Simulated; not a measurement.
The system is GdAg.

```
Gd Ag
1.0
     3.65300    0.00000    0.00000
     0.00000    3.65300    0.00000
     0.00000    0.00000    3.65300
Gd Ag
1 1
Direct
  0.50000 0.50000 0.50000
  0.00000 0.00000 0.00000
```

Base run:

- Program: an electronic-structure code
- Functional: r2SCAN
- Potentials or basis: all-electron LAPW, scalar-relativistic
- Cutoff: 203 eV (chosen from the basis error)
- Basis error allowed: 0.001 eV/atom
- k mesh: 7 × 7 × 7
- Occupations: fermi-dirac, width 0.05 eV
- Spin: collinear spin, ferromagnetic start
- Starting moments: [7.0, 0.0] μB

Its results: pressure 0.0 GPa; net moment 7.73 μB per cell; site moments Gd +7.41; Ag +0.09 μB.

Problem. The run is repeated on the same cell with these changes: functional from r2SCAN to LDA. What comes out?

Solution. Pressure -4.7 GPa; net moment 7.20 μB per cell; site moments Gd +7.04; Ag +0.05 μB.

Caveats: an open f shell can end in a state above the lowest.

Wall-clock times with 2 atoms in the input: LDA band structure, 22 s; r2SCAN band structure, 39 s. They ran on 2 threads of Arm Neoverse V1. Each time covers all that its run computed. The hosts were shared with other jobs. The program was a development build.
